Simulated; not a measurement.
**AlAs: H interstitial**

These are results of an electronic-structure code, DFT PBE, scalar-relativistic, plane waves, PAW, not measurements. Run with 420 eV cutoff, 1×1×1 k-mesh, Gaussian smearing of 0.01 eV, collinear spin in charge 0 alone.

Host crystal, relaxed:

```
CELL_PARAMETERS angstrom
4.04165 0.00000 0.00000
-2.02083 3.50017 0.00000
0.00000 0.00000 6.64117
ATOMIC_POSITIONS crystal
Al 0.33333 0.66667 0.00070
Al 0.66667 0.33333 0.50070
As 0.33333 0.66667 0.37530
As 0.66667 0.33333 0.87530
```

Supercell of 16 atoms, rows in host cell vectors: 0 0 -1; -2 0 0; 2 2 0. Atoms relax at the host's cell, keeping the symmetry that the supercell leaves at the site. The cell is small, so energies carry finite-size errors of tenths of an eV. The zone centre alone is far too coarse a mesh for this cell, so the numbers show that error and aren't the defect's converged properties. The host's Kohn–Sham gap is 1.70 eV.

Defect: H interstitial, charge -1.

Command:

```bash
dft run input.yaml --threads 4 --pin off --max-ram 10240MiB --backend cpu --events-out ev --progress --plain --runs-dir out
```

The input:

```yaml
crystal:
  lattice:
    - [0.0, 0.0, -6.6411715278]
    - [-8.0833077111, 0.0, 0.0]
    - [4.0416538556, 7.0003498244, 0.0]
  atoms:
    - { symbol: Al, position: [1.016572477, 0.6666666667, 0.3333333333] }
    - { symbol: Al, position: [0.991577143, 0.1556885408, 0.3113770816] }
    - { symbol: Al, position: [0.991577143, 0.6886229184, 0.8443114592] }
    - { symbol: Al, position: [0.991577143, 0.1556885408, 0.8443114592] }
    - { symbol: Al, position: [0.5007521165, 0.3325331861, 0.1662665931] }
    - { symbol: Al, position: [0.5007521165, 0.8337334069, 0.1662665931] }
    - { symbol: Al, position: [0.4683546916, 0.3333333333, 0.6666666667] }
    - { symbol: Al, position: [0.5007521165, 0.8337334069, 0.6674668139] }
    - { symbol: As, position: [0.6249215619, 0.6666666667, 0.3333333333] }
    - { symbol: As, position: [0.60926919, 0.1686189827, 0.3372379655] }
    - { symbol: As, position: [0.60926919, 0.6627620345, 0.8313810173] }
    - { symbol: As, position: [0.60926919, 0.1686189827, 0.8313810173] }
    - { symbol: As, position: [0.1172280581, 0.3360501932, 0.1680250966] }
    - { symbol: As, position: [0.1172280581, 0.8319749034, 0.1680250966] }
    - { symbol: As, position: [0.073611544, 0.3333333333, 0.6666666667] }
    - { symbol: As, position: [0.1172280581, 0.8319749034, 0.6639498068] }
    - { symbol: H, position: [0.9734887743, 0.0, 0.0] }
  host:
    lattice:
      - [4.0416538556, 0.0, 0.0]
      - [-2.0208269278, 3.5001749122, 0.0]
      - [0.0, 0.0, 6.6411715278]
    atoms:
      - { symbol: Al, position: [0.3333333333, 0.6666666667, 0.0006951207] }
      - { symbol: Al, position: [0.6666666667, 0.3333333333, 0.5006951207] }
      - { symbol: As, position: [0.3333333333, 0.6666666667, 0.3753048793] }
      - { symbol: As, position: [0.6666666667, 0.3333333333, 0.8753048793] }
total_charge: -1
basis:
  ecutwfc: 420
  xc_grid: 2
kpoints:
  mp_grid: { grid: [1, 1, 1], shift: [0.0, 0.0, 0.0] }
hamiltonian:
  xc: pbe
scf:
  occupations: { method: gaussian, width: 0.01 }
output:
  forces: true
  stress: false
  eigenvalues: true
  charged_corrections:
    defect_position: [0.82142857, 0.0, 0.0]
    epsilon: [[11.2462, 0.0, 0.0], [0.0, 11.2462, 0.0], [0.0, 0.0, 12.0316]]
relax:
  adjacent_minimum: "off"
  f_tol: 0.025
  max_steps: 45
```

From the output:

```
Warning: RAYON_NUM_THREADS=4 ignored (pool sized by the plan → 4); use --threads N
Crystal: 17 atoms, lattice volume = 375.797 Å³
Basis set: ecut = 420 eV, 7313 PW (Γ), exchange–correlation on 90×120×120 points (8 copies of the dense FFT grid, shifted against one another)
Bands: 90, of which v1, the nominal top of the filled ones, is band 73 counted from 1 (72 counted from 0)
Symmetry: 6 space group operations
Space group: P3m1 (ITA 156), of the structure as read, at distance tolerance 7.2e-5 Å
k-points: 1
relax step   1: F+E_penalty+E_count = -43158.63377558 eV  Δ(F+E_penalty+E_count) = +0.000e0 eV  max|allowed force component| = 5.570e-1 eV/Å  Δτ_max = 0.0000 Å
relax step   2: F+E_penalty+E_count = -43158.71596804 eV  Δ(F+E_penalty+E_count) = -8.219e-2 eV  max|allowed force component| = 1.698e-1 eV/Å  Δτ_max = 0.1921 Å
relax step   3: F+E_penalty+E_count = -43158.73117574 eV  Δ(F+E_penalty+E_count) = -1.521e-2 eV  max|allowed force component| = 8.259e-2 eV/Å  Δτ_max = 0.1324 Å
relax step   4: F+E_penalty+E_count = -43158.73418697 eV  Δ(F+E_penalty+E_count) = -3.011e-3 eV  max|allowed force component| = 5.388e-2 eV/Å  Δτ_max = 0.0508 Å
relax step   5: F+E_penalty+E_count = -43158.73509585 eV  Δ(F+E_penalty+E_count) = -9.089e-4 eV  max|allowed force component| = 8.926e-3 eV/Å  Δτ_max = 0.0049 Å
relax step   6: F+E_penalty+E_count = -43158.73509606 eV  Δ(F+E_penalty+E_count) = -2.151e-7 eV  max|allowed force component| = 8.917e-3 eV/Å  Δτ_max = 0.0000 Å
SCF converged after 3 iterations
Free energy (F): -43158.735096 eV
E sigma→0 (E₀):  -43158.735096 eV
Fermi energy:    7.003031 eV
```

The relaxation gained 0.10 eV in 6 steps. The run took 4 s on 4 threads of Arm Neoverse V2, with other jobs on the host, peak memory 0.52 GiB.